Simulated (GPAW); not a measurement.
RbAu:

```
CELL_PARAMETERS angstrom
4.09800 0.00000 0.00000
0.00000 4.09800 0.00000
0.00000 0.00000 4.09800
ATOMIC_POSITIONS crystal
Au 0.00000 0.00000 0.00000
Rb 0.50000 0.50000 0.50000
```

Base run:

```yaml
Program: GPAW 26.7.0
Functional: PBEsol
Potentials_or_basis: PAW data sets generated in the run's folder for this functional
Cutoff: 600 eV
Basis: pw
k_mesh: 7 × 7 × 7
Occupations: fermi-dirac, width 0.05 eV
Spin: no spin polarisation
```

Its results: pressure -0.7 GPa.

Q: The run is repeated on the same cell with these changes: hubbard terms from none to Au d U = 6 eV. What comes out?

A: Pressure -0.3 GPa.

Caveats: U without spin polarisation on a metal has little footing (some runs); the U is typed as a test and isn't derived for this compound (some runs).

Not every run made on this cell is shown here.

Of two timed runs behind this (inputs of 2 atoms), the shorter took 58 s of wall time and the longer 1.8 min, on one thread of Arm Neoverse V1 or Intel Xeon at 2.5 GHz (Skylake/Cascade Lake). The hosts were shared with other jobs, which can slow a run.
